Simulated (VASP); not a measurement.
A run of VASP 6.6.1 is set up as follows.

The input INCAR:

```
PREC = Accurate ; ENCUT = 600
EDIFF = 1E-7 ; ISMEAR = -1
SIGMA = 0.05 ; LREAL = False
LASPH = True ; NELM = 100
ALGO = Normal ; ISIF = 3
LWAVE = False ; LCHARG = False
ISPIN = 2 ; MAGMOM = 0 0 4 -4 0 0
LORBIT = 11 ; LMAXMIX = 4
LDAU = True ; LDAUTYPE = 2
LDAUL = -1 2 -1 ; LDAUU = 0 6 0
LDAUJ = 0 0 0 ; LDAUPRINT = 1
GGA = PE ; IBRION = 2
NSW = 60 ; EDIFFG = -0.01
```

Contents of KPOINTS:

```
Automatic mesh
0
Gamma
  5 5 4
```

Contents of POSCAR:

```
LiMnAs
1.0
    4.2630000000      0.0000000000      0.0000000000
    0.0000000000      4.2630000000      0.0000000000
    0.0000000000      0.0000000000      6.1790000000
As Mn Li
2 2 2
Direct
    0.5000000000      0.0000000000      0.2420000000
    0.0000000000      0.5000000000      0.7580000000
    0.5000000000      0.5000000000      0.0000000000
    0.0000000000      0.0000000000      0.0000000000
    0.5000000000      0.5000000000      0.5000000000
    0.0000000000      0.0000000000      0.5000000000
```

Potentials or basis: VASP PAW PBE potentials, release 64 (As, Mn_pv, Li_sv).

Command:

```console
$ cat potpaw_PBE.64/As/POTCAR potpaw_PBE.64/Mn_pv/POTCAR potpaw_PBE.64/Li_sv/POTCAR > POTCAR
$ mpirun -np 1 vasp_std > vasp.out
```

Task: What does it give for the band gap on the k mesh?

Result: 1.40 eV, direct.

Task: What does it give for the relaxed volume?

Result: 20.09 Å³/atom.

Task: What does it give for the relaxed cell?

Result: a = 4.396 Å, b = 4.396 Å, c = 6.239 Å, α = 90.00°, β = 90.00°, γ = 90.00°.

Task: Predict the site moments.

Result: As +0.00; Mn +4.59, -4.59; Li -0.01, +0.01 μB.

Final structure:
```yaml
crystal:
  lattice:
    - [4.39593, 0.00000, 0.00000]
    - [0.00000, 4.39593, 0.00000]
    - [0.00000, 0.00000, 6.23856]
  atoms:
    - { symbol: As, position: [0.50000, 0.00000, 0.25040] }
    - { symbol: As, position: [0.00000, 0.50000, 0.74960] }
    - { symbol: Mn, position: [0.50000, 0.50000, 0.00000] }
    - { symbol: Mn, position: [0.00000, 0.00000, 0.00000] }
    - { symbol: Li, position: [0.50000, 0.50000, 0.50000] }
    - { symbol: Li, position: [0.00000, 0.00000, 0.50000] }
```

Caveat: the cutoff is under 1.25 times the usual one of these potentials, so pressure, stress and relaxed cells hold a basis-set (Pulay) error; an odd mesh through Γ misses points on the zone boundary, where band edges often lie; the U is typed as a test and isn't derived for this compound. PBE usually gives volumes a little too large and moduli too small.

The PBE+U cell relaxation behind this (6 atoms in its input) took 7.5 min of wall time on one MPI rank of Intel Xeon Platinum 8488C (Sapphire Rapids). The host was shared with other jobs, which can slow a run.
